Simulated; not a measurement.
Theory: DFT PBE, scalar-relativistic, plane waves, PAW.

Structure of Zr$_{2}$Ga:

```
CELL_PARAMETERS angstrom
-3.35831 3.35831 2.72359
3.35831 -3.35831 2.72359
3.35831 3.35831 -2.72359
ATOMIC_POSITIONS crystal
Zr 0.15370 0.65370 0.80740
Zr 0.65370 0.84630 0.50000
Zr 0.84630 0.34630 0.19260
Zr 0.34630 0.15370 0.50000
Ga 0.75000 0.75000 0.00000
Ga 0.25000 0.25000 0.00000
```

Plane waves to 420 eV, a k mesh through Γ of 8×8×8 on the computed 6-atom cell and Gaussian smearing (0.10 eV); no spin polarisation.

Levels along Γ–X–M–Γ–Z | Z0–M | X–P–N–Γ, in eV from the Fermi level, sorted by energy at each point. Points in fractions of the primitive reciprocal vectors: Γ (0.000 0.000 0.000), X (0.000 0.000 0.500), M (-0.500 0.500 0.500), Z (0.414 0.414 -0.414), Z0 (-0.414 0.586 0.414), P (0.250 0.250 0.250), N (0.000 0.500 0.000).
```tsv
point	k (1/Å, with 2π)	band 33	band 34	band 35	band 36	band 37	band 38	band 39
Γ	0.000	-0.92	-0.81	-0.81	-0.51	-0.51	-0.28	1.55
-	0.095	-0.92	-0.90	-0.82	-0.53	-0.48	-0.25	1.57
-	0.189	-0.92	-0.91	-0.83	-0.60	-0.41	-0.28	1.59
-	0.283	-0.90	-0.86	-0.71	-0.66	-0.37	-0.32	1.60
-	0.378	-0.89	-0.88	-0.84	-0.69	-0.23	-0.22	1.60
-	0.472	-0.93	-0.91	-0.87	-0.85	-0.14	0.02	1.55
-	0.567	-1.08	-0.93	-0.82	-0.81	-0.07	0.19	1.43
X	0.661	-1.11	-0.94	-0.81	-0.78	-0.05	0.24	1.39
-	0.756	-1.11	-0.94	-0.80	-0.67	-0.08	0.26	1.41
-	0.851	-1.09	-0.94	-0.75	-0.45	-0.18	0.27	1.33
-	0.945	-1.07	-0.81	-0.70	-0.32	-0.19	0.21	1.08
-	1.040	-1.04	-0.69	-0.60	-0.45	0.08	0.11	0.83
-	1.134	-1.02	-0.80	-0.47	-0.40	-0.01	0.42	0.65
-	1.228	-1.00	-0.94	-0.44	-0.35	0.09	0.54	0.73
M	1.323	-0.99	-0.99	-0.42	-0.35	0.20	0.50	0.88
-	1.457	-0.98	-0.91	-0.45	-0.34	0.01	0.57	0.60
-	1.590	-0.94	-0.75	-0.50	-0.32	-0.19	0.12	0.77
-	1.724	-0.86	-0.74	-0.44	-0.37	-0.26	-0.24	1.06
-	1.857	-0.83	-0.75	-0.71	-0.38	-0.34	-0.28	1.41
-	1.991	-0.98	-0.90	-0.66	-0.63	-0.40	-0.26	1.66
-	2.125	-0.98	-0.92	-0.82	-0.54	-0.47	-0.24	1.59
Γ	2.258	-0.92	-0.81	-0.81	-0.51	-0.51	-0.28	1.55
-	2.395	-1.13	-0.77	-0.77	-0.46	-0.46	-0.04	1.53
-	2.532	-0.89	-0.64	-0.64	-0.38	-0.38	0.28	1.23
-	2.668	-0.50	-0.50	-0.23	-0.23	-0.07	0.43	0.79
-	2.805	-0.51	-0.51	0.11	0.11	0.31	0.34	0.80
-	2.941	-0.61	-0.61	-0.08	0.14	0.57	0.57	0.84
-	3.078	-0.76	-0.76	-0.26	-0.03	0.28	1.00	1.00
Z	3.215	-0.90	-0.90	-0.37	-0.11	-0.06	0.99	0.99
Z0	3.215	-0.90	-0.90	-0.37	-0.11	-0.06	0.99	0.99
-	3.243	-0.93	-0.93	-0.38	-0.17	-0.04	0.96	0.96
-	3.271	-0.95	-0.95	-0.40	-0.22	-0.01	0.88	0.94
-	3.299	-0.96	-0.96	-0.41	-0.27	0.03	0.78	0.92
-	3.327	-0.98	-0.98	-0.42	-0.30	0.08	0.68	0.90
-	3.356	-0.99	-0.99	-0.42	-0.33	0.13	0.60	0.89
-	3.384	-0.99	-0.99	-0.42	-0.34	0.17	0.53	0.88
M	3.412	-0.99	-0.99	-0.42	-0.35	0.20	0.50	0.88
X	3.412	-1.11	-0.94	-0.81	-0.78	-0.05	0.24	1.39
-	3.494	-1.11	-0.92	-0.79	-0.78	-0.12	0.28	1.31
-	3.577	-1.10	-0.86	-0.78	-0.75	-0.25	0.35	1.12
-	3.659	-1.09	-0.78	-0.77	-0.71	-0.32	0.40	0.87
-	3.741	-1.00	-0.79	-0.66	-0.65	-0.30	0.44	0.60
-	3.824	-0.82	-0.67	-0.57	-0.53	-0.25	0.33	0.45
-	3.906	-0.70	-0.48	-0.45	-0.41	-0.25	0.07	0.47
P	3.989	-0.55	-0.55	-0.33	-0.33	-0.18	-0.18	0.51
-	4.056	-0.53	-0.53	-0.33	-0.33	-0.16	-0.16	0.52
-	4.122	-0.49	-0.49	-0.32	-0.32	-0.12	-0.12	0.52
-	4.189	-0.47	-0.47	-0.29	-0.29	-0.05	-0.05	0.53
-	4.256	-0.46	-0.46	-0.28	-0.28	0.04	0.04	0.54
-	4.323	-0.43	-0.43	-0.29	-0.29	0.12	0.12	0.56
-	4.389	-0.41	-0.41	-0.31	-0.31	0.18	0.18	0.59
N	4.456	-0.40	-0.40	-0.32	-0.32	0.19	0.19	0.60
-	4.562	-0.52	-0.50	-0.32	-0.23	-0.10	0.51	0.62
-	4.668	-0.66	-0.65	-0.40	-0.32	-0.29	0.63	0.74
-	4.775	-0.79	-0.67	-0.65	-0.49	-0.36	0.40	1.00
-	4.881	-1.02	-0.76	-0.65	-0.57	-0.42	0.19	1.27
-	4.987	-1.17	-0.80	-0.76	-0.51	-0.46	0.01	1.49
-	5.093	-1.02	-0.82	-0.80	-0.50	-0.49	-0.17	1.55
Γ	5.199	-0.92	-0.81	-0.81	-0.51	-0.51	-0.28	1.55
```

A run of the PBE single point behind this (6 atoms in its input) took 92 s on one thread of Intel Xeon Platinum 8488C (Sapphire Rapids). Command: `dft run input.yaml --threads 1 --pin off --max-ram 2560MiB --backend cpu --events-out ev --progress --plain --runs-dir out`. The host was shared with other jobs. The program was a development build.
